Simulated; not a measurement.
What is wrong with this input? (InGaAs₂)

Someone meant to compute InGaAs₂ with r2SCAN, plane waves and PAW and wrote this input.

```yaml
crystal:
  lattice:
    - [2.1144150349, 1.2207580896, 6.9005105933]
    - [-2.1144150349, 1.2207580896, 6.9005105933]
    - [0.0, -2.4415161791, 6.9005105933]
  atoms:
    - { symbol: In, position: [0.624858, 0.624858, 0.624858] }
    - { symbol: Ga, position: [0.124789, 0.124789, 0.124789] }
    - { symbol: As, position: [0.00475, 0.00475, 0.00475] }
    - { symbol: As, position: [0.495604, 0.495604, 0.495604] }
basis:
  ecutwfc: 500
kpoints:
  mp_grid: { grid: [12, 12, 12] }
hamiltonian:
  xc: r2scan
scf:
  occupations: { method: gaussian, width: 0.1 }
  max_iter: 12
  convergence: { dr2_threshold: "1e-19 eV" }
output:
  forces: true
  stress: true
  eigenvalues: true
```

Command:

```bash
dft run input.yaml --threads 1 --pin off --max-ram 2560MiB --backend cpu --events-out ev --progress --plain --runs-dir out
```

Output, shortened (HF is the Harris–Foulkes energy, dr2 the density residual in eV):

```text
basis.fft_grid_basis auto: the FFT boxes are laid along the combinations [[1, 0, -1], [0, 1, -1], [0, 0, 1]] of the cell's own vectors, 4.229, 4.229 and 7.320 Å long. The dense box has 32×32×54 points. Along the cell's own vectors, as sized, it would have 54×54×54, 2.85 times as many. Of the 6 symmetry operations that the crystal satisfies within crystal.symmetry.tolerance (time reversal apart …
Pseudopotential: In, paw, valence charge 13, recommended cutoff 500 eV (meta_gga)
Pseudopotential: Ga, paw, valence charge 13, recommended cutoff 500 eV (meta_gga)
Pseudopotential: As, paw, valence charge 15, recommended cutoff 500 eV (meta_gga)
Crystal: 4 atoms, lattice volume = 106.869 Å³
Basis set: ecut = 500 eV, 2743 PW (Γ), FFT grids on a1−a3, a2−a3, a3, exchange–correlation on 128×128×216 points (64 copies of the dense FFT grid, shifted against one another)
Bands: 34, of which v1, the nominal top of the filled ones, is band 28 counted from 1 (27 counted from 0)
Symmetry: 6 space group operations
Space group: R3m (ITA 160), of the structure as read, at distance tolerance 4.7e-5 Å
k-points: 189 of 1728 (time reversal used)
PAW frozen core: In, regenerated for the run's functional (the file was generated under x = pbe(κ = 0.804, μ = 0.2195), c = pbe(β = 0.0667))
PAW frozen core: Ga, regenerated for the run's functional (the file was generated under x = pbe(κ = 0.804, μ = 0.2195), c = pbe(β = 0.0667))
PAW frozen core: As, regenerated for the run's functional (the file was generated under x = pbe(κ = 0.804, μ = 0.2195), c = pbe(β = 0.0667))
Initial density: superposition of atomic densities, corrected by the library's trained network
SCF iter   1: HF=-19132.757392 eV  Δρ=6.91e-3  dr2=2.80e-2  dr2_τ=1.09e-2
SCF iter   2: HF=-19132.766358 eV  Δρ=2.26e-3  dr2=4.47e-3  dr2_τ=1.16e-4
SCF iter   3: HF=-19132.766151 eV  Δρ=1.44e-3  dr2=1.46e-3  dr2_τ=1.78e-5
automatic band count: iteration 3 solves 33 bands in place of 34: the levels show a gap, and the empty bands left out lie too high to hold charge; the band table lists the bands solved (type scf.n_extra_bands for more)
SCF iter   4: HF=-19132.766263 eV  Δρ=2.70e-4  dr2=1.04e-4  dr2_τ=1.58e-6
   ...
SCF iter  10: HF=-19132.766291 eV  Δρ=2.31e-7  dr2=1.04e-10  dr2_τ=2.02e-12
SCF iter  11: HF=-19132.766291 eV  Δρ=1.30e-7  dr2=1.86e-11  dr2_τ=3.86e-13
SCF iter  12: HF=-19132.766291 eV  Δρ=3.93e-8  dr2=2.01e-12  dr2_τ=6.78e-14
automatic band count: iteration 12 solves 34 bands in place of 33: the SCF can't look for a level among the bands left out, or has no iteration left to take one in, so it keeps every band
Error: did not converge after 12 iterations: dr2 = 2.01e-12 (threshold 1.00e-19), under the density mixer `msr1`, which `scf.mixing.algorithm: auto` chose by the deck's other keys (type `scf.mixing.algorithm: msr1` to keep it); raise `scf.max_iter`, which need not help a stalled SCF …
```

Problem. Name the fault and the cure.

Solution. The fault is an SCF threshold too tight for the iterations allowed. The residual can't fall so far within the iterations allowed. The cure is the default threshold.

Mended input, as a difference:

```diff
 scf:
-  max_iter: 12
-  convergence: { dr2_threshold: "1e-19 eV" }
```

Result of the mended run: no gap, a pressure of -2.37 GPa.

Time of the mended run: 5.8 min on 1 thread of Intel(R) Xeon(R) Processor @ 2.50GHz (Skylake/Cascade Lake), with other jobs on the host, peak memory 1 GiB.